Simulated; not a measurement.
MnAu: the effect of functional

Crystal: MnAu.

```
Au Mn
1.0
     3.25126    0.00000    0.00000
     0.00000    3.25126    0.00000
     0.00000    0.00000    3.37478
Au Mn
1 1
Direct
  0.00000 0.00000 0.00000
  0.50000 0.50000 0.50000
```

The cell comes from a database or a generator and needn't be the stable form of this composition.

The cell isn't the ideal one: volume scaled by 1.06.

Alike in all runs:

| Property | Result |
| --- | --- |
| Program | unnamed code |
| Task | single point |
| Potentials or basis | all-electron LAPW, scalar-relativistic |
| Cutoff | 237 eV (chosen from the basis error) |
| Basis error allowed | 0.001 eV/atom |
| k mesh | 8 × 8 × 8 |
| Occupations | fermi-dirac, width 0.05 eV |
| Spin | collinear spin, ferromagnetic start |
| Starting moments | [0.0, 4.0] μB |

| functional | pressure (GPa) | moment (μB) |
| --- | --- | --- |
| LDA | ? | ? |
| PBEsol | -12.3 | 4.24 |
| r2SCAN | -7.4 | 4.41 |

**Question.** What does the run with functional LDA give?

**Answer.** Pressure -16.8 GPa; moment 4.16 μB.

Wall times with 2 atoms in the input: LDA single point, 39 s; PBEsol single point, 40 s; r2SCAN single point, 66 s. They ran on 2 threads of Arm Neoverse V1. This isn't a like-for-like benchmark. The hosts were shared, so the times are rough. The program was a development build.
